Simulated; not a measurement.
## Point defect: Hf on a Si site in SiO₂

Computed with DFT PBE, scalar-relativistic, plane waves, PAW. Settings: 420 eV cutoff, 2×2×2 k-mesh, Gaussian smearing of 0.01 eV, collinear spin in charge +1, -1 alone.

Host crystal, relaxed:

```
CELL_PARAMETERS angstrom
-2.51315 2.51315 3.68587
2.51315 -2.51315 3.68587
2.51315 2.51315 -3.68587
ATOMIC_POSITIONS crystal
Si 0.00000 0.00000 0.00000
Si 0.75000 0.25000 0.50000
O 0.37500 0.21748 0.34248
O 0.96748 0.62500 0.84248
O 0.78252 0.12500 0.15752
O 0.87500 0.03252 0.65752
```

Supercell of 48 atoms, rows in host cell vectors: 0 -2 -2; -2 0 -2; 2 2 2. Atoms relax at the host's cell, keeping the symmetry that the supercell leaves at the site. The cell is small, so energies carry finite-size errors of tenths of an eV. The host's Kohn–Sham gap is 5.74 eV. Atoms are taken from and returned to the elements' standard states. Charged cells are corrected for image charges with the computed static dielectric tensor (mean 4.0) and aligned with the host's potential at far atoms (alignment terms reach 0.51 eV; the program doubts the alignment in some charges, where it is up to 0.17 eV). No band-filling term is added, and the Fermi level counts from the host's valence band top.

Spin-orbit coupling is left out, which matters for the bands and energies of heavy elements.

Defect: Hf on a Si site at (0.000, 0.000, 0.000) of the host cell.

Task: What is the formation energy of the neutral defect?

Result: -0.78 eV.

Task: Does the neutral defect carry a moment, and how do its surroundings relax?

Result: The neutral run had no spin polarisation, so a moment wasn't tested. The nearest neighbours before are 4 O at 1.63 Å; after relaxation the atoms near the site are 4 O at 1.94 Å; the largest move is 0.40 Å.

Task: Charges +1, 0, -1 were computed. Which is stable where in the gap?

Result: Among the charges computed the stable one is 0 at the valence band top and stays so across the gap. In charge +1, -1 the extra carrier would gain by moving to a band edge of the host, so it isn't bound in the gap. In charge +1, -1 the cell has partly filled bands: a level of the defect may be part filled, the carrier may sit in the host's bands, or levels may cross between the k points, so transitions that involve it are doubtful. Levels between neighbouring charges: (+1/0) -0.35 eV, (0/-1) 6.53 eV.

Cost: 4 runs of about 63 core-minutes in all, on Arm Neoverse V1 (shared hosts).